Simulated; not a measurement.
Input and command of a plane-wave DFT calculation:

```yaml
crystal:
  lattice:
    - [0.0, 3.3202102225, 3.3202102225]
    - [3.4049094629, -0.0423496202, 3.3625598427]
    - [3.4049094629, 3.3625598427, -0.0423496202]
  atoms:
    - { symbol: Li, position: [-0.000328107, 0.0003193459, 0.0003193459] }
    - { symbol: Li, position: [0.250328107, 0.2496806541, 0.2496806541] }
    - { symbol: In, position: [0.500521218, 0.4994899949, 0.4994899949] }
    - { symbol: In, position: [0.749478782, 0.7505100051, 0.7505100051] }
basis:
  ecutwfc: 420
kpoints:
  mp_grid: { grid: [14, 14, 14] }
hamiltonian:
  xc: pbesol
scf:
  occupations: { method: gaussian, width: 0.1 }
output:
  forces: true
  stress: true
  eigenvalues: true
relax:
  adjacent_minimum: "off"
  f_tol: 0.008
  max_steps: 40
  cell: { stress_tol: 0.015, fix: [a, angles] }
```

```bash
dft run input.yaml --threads 1 --pin off --max-ram 2560MiB --backend cpu --events-out ev --progress --plain --runs-dir out
```

Processor: Arm Neoverse V1, 1 thread, on a host shared with other jobs.

Question: How long does it run, and how much memory does it take?

Answer: About 5 min on 1 thread of Arm Neoverse V1, with other jobs on the host, peak memory 1.1 GiB. It solves 20 bands at 744 k points (the mesh reduced by symmetry) with about 1461 plane waves (on the last cell), in 25 SCF iterations over 4 ionic steps.
